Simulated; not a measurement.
## CdTeMoO6: field gradients at two levels of theory

Cell: a measured structure from the Crystallography Open Database (COD), ions relaxed with PBE at fixed cell.

Space group P-42_1m (No. 113); a = 5.2860, c = 9.0660 Å.

| site | Wyckoff | site symmetry | x | y | z |
| --- | --- | --- | --- | --- | --- |
| Cd | 2b | -4.. | 0.5000 | 0.5000 | 0.5000 |
| Te | 2c | 2.mm | 0.0000 | 0.5000 | 0.2368 |
| Mo | 2c | 2.mm | 0.5000 | 0.0000 | 0.1820 |
| O7 | 4e | ..m | 0.3171 | 0.1829 | 0.0661 |
| O11 | 4e | ..m | 0.7166 | 0.2166 | 0.2841 |
| O15 | 4e | ..m | 0.1948 | 0.3052 | 0.3736 |

One atom of each set is listed.

First run. All values are calculated (DFT, PBE, plane waves and PAW, scalar-relativistic, 420 eV cutoff, Γ-centred 4×4×3 k-points, Fermi–Dirac smearing 0.02 eV), not measured.

| site | V_zz (10²¹ V/m²) | η |
| --- | --- | --- |
| Cd | 1.58 | 0.00 |
| Te | -46.0 | 0.66 |
| Mo | -8.82 | 0.82 |
| O7 | -0.92 | 0.13 |
| O11 | 6.55 | 0.63 |
| O15 | 10.18 | 0.41 |

Second run. The same atoms and settings, except that the functional is r2SCAN and the cutoff is 500 eV.

Question: What does the second run give?

Answer: 

| site | V_zz | η | change of V_zz |
| --- | --- | --- | --- |
| Cd | 1.83 | 0.00 | +0.25 |
| Te | -49.2 | 0.66 | -3.12 |
| Mo | -9.52 | 0.66 | -0.70 |
| O7 | -0.97 | 0.19 | -0.05 |
| O11 | 6.83 | 0.63 | +0.28 |
| O15 | 10.64 | 0.34 | +0.46 |

The largest change of V_zz is on Te, from -46.0 to -49.2. In per cent, |V_zz| changes by +16 on Cd, +7 on Te, +8 on Mo, +4 to +6 on O (all sites that start above 0.5). Where |V_zz| stays above 0.1, η moves most on Mo, from 0.82 to 0.66.

Without spin–orbit coupling the gradients at and beside Te can be off by some per cent, at some sites by more.
For the second run: The largest force is 0.8 eV/Å, so the atoms aren't at the calculated equilibrium and relaxing them would move these values.

Timing: of two timed runs behind this (inputs of 18 atoms), the shorter took 94 s of wall time and the longer 2 min, on one thread of Arm Neoverse V1. Launch command: `dft run input.yaml --threads 1 --pin off --max-ram 3072MiB --backend cpu --events-out ev --progress --plain --runs-dir out`. The hosts were shared, and the program was a development build.
